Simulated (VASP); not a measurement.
Runs of VASP 6.6.1 on TlI. The structure is cubic, space group Pm-3m (No. 221). The conventional cell has a = 4.198 Å, b = 4.198 Å, c = 4.198 Å, α = 90.00°, β = 90.00°, γ = 90.00°. Around Tl (site symmetry m-3m) lie 8 I at 3.64 Å. I (site symmetry m-3m) is surrounded by 8 Tl at 3.64 Å. 

| task | level | potentials or basis | cell | k mesh | cutoff (eV) | smearing | grid for exact exchange (PRECFOCK) | exchange at q = 0 | optimiser | gap on the mesh (eV) | pressure (GPa) |
| --- | --- | --- | --- | --- | --- | --- | --- | --- | --- | --- | --- |
| single point | PBE | VASP PAW PBE potentials, release 54 (Tl_d, I) | as given | 6 × 6 × 6 | 520 | gaussian 0.02 eV | - | - | - | 1.62 | 1.2 |
| electric field gradients | RPBE+D4 | VASP PAW PBE potentials, release 64 (Tl_d_GW, I_GW) | atoms moved at random, drawn with an rms of 0.05 Å | 6 × 6 × 6 | 550 | tetrahedron | - | - | - | 1.74 | 6.2 |
| dielectric tensor | HF | VASP PAW PBE potentials, release 64 (Tl, I) | as given | 4 × 4 × 4 | 500 | tetrahedron | Fast | default | - | (a) | - |
| relaxation of cell and atoms | PBE+dDsC | VASP PAW PBE potentials, release 64 (Tl_d, I) | relaxed | 6 × 6 × 6 | 600 | gaussian 0.01 eV | - | - | BFGS | 1.61 | 0.0 |

Alike in all rows: no spin polarisation.

Question: Estimate the missing entries.

Answer: (a) 7.34.

Caveats: spin-orbit coupling is left out, which as a rule narrows the gap of such compounds by several tenths of an eV; the PAW data sets were made with another functional, which shifts forces and pressure a little (some runs).

A k mesh can miss the band edges, and the runs leave out spin-orbit coupling on I, Tl.

The runs don't all hold the same shells in valence.

Timing: 4 timed runs behind this (inputs of 2 atoms) took 9 s to 8.6 min of wall time each, on one MPI rank of Intel Xeon 6975P-C (Granite Rapids). For example: PBE single point, 9 s. Launch command of the longest: `mpirun -np 1 vasp_std > vasp.out`. The hosts were shared with other jobs, which can slow a run.
